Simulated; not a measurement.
Computed properties of As2Se3 (P2_1/c)

All numbers come from an electronic-structure code. No magnetic order and no zero-point or thermal motion.

A 20-atom cell of As2Se3 (P2_1/c) from a materials database, relaxed with r2SCAN+rVV10. Space group P2_1/c (No. 14), monoclinic; conventional cell a = 4.325 Å, b = 9.996 Å, c = 12.798 Å, β = 109.2°, 26.13 Å³ an atom. As is surrounded by 3 Se at 2.41–2.44 Å; As is surrounded by 3 Se at 2.39–2.45 Å; Se is surrounded by 2 As at 2.39–2.42 Å; Se is surrounded by 2 As at 2.41–2.44 Å; Se is surrounded by 2 As at 2.44–2.45 Å.

On this one geometry the levels give:

| level | k mesh | gap (eV) | kind | edges | least direct gap (eV) |
| --- | --- | --- | --- | --- | --- |
| PBE+SOC | 6×4×2 | 1.24 | indirect | Y₂ → (0.130, 0.297, -0.365) | 1.48 |
| r2SCAN | 6×4×2 | 1.51 | indirect | Y₂–Γ (0.12) → (0.130, 0.297, -0.365) | 1.82 |
| HSE06 | 4×2×2 | 1.99 | indirect | Y₂–Γ (0.12) → (0.130, 0.297, -0.365) | 2.27 |
| PBE0 | 4×2×2 | 2.64 | indirect | Y₂–Γ (0.12) → (0.130, 0.297, -0.365) | 2.92 |

PBE+SOC: smearing of 0.02 eV; the others have fixed occupations.
Wave cutoffs: 420 eV, 500 eV (r2SCAN).
Points off the special ones are mesh points or PBE's searched band edges, reused at the other levels. PBE's own run along the path (1.27 eV) came before the search for the edges and missed one, so it isn't listed.

HSE06 gives an indirect gap of 1.99 eV, from Y₂–Γ (0.12 of the way from Y₂) to k = (0.130, 0.297, -0.365); the least direct gap is 2.27 eV at Γ–A (0.50 of the way from Γ).

Among these functionals the gap stays indirect.

Only the levels marked +SOC include spin-orbit coupling.

Coordinates of k points refer to the reciprocal vectors of the primitive cell of the runs.

The meshes of the hybrids are coarse, so their gaps aren't converged to the digits shown.

Cost: 7 timed runs behind this (inputs of 20 atoms) took 8.3 s to 5.2 min of wall time each (median 37 s), on one NVIDIA H100 GPU, with 2 threads of AMD EPYC 7R13 (Zen 3). Among them: r2SCAN single point, 8.3 s; PBE band structure, 11 s; r2SCAN+rVV10 relaxation, 45 s; HSE06 single point, 4.8 min; PBE0 single point, 5.2 min. Each time covers all that its run computed. The hosts were shared with other jobs. The program was a development build.
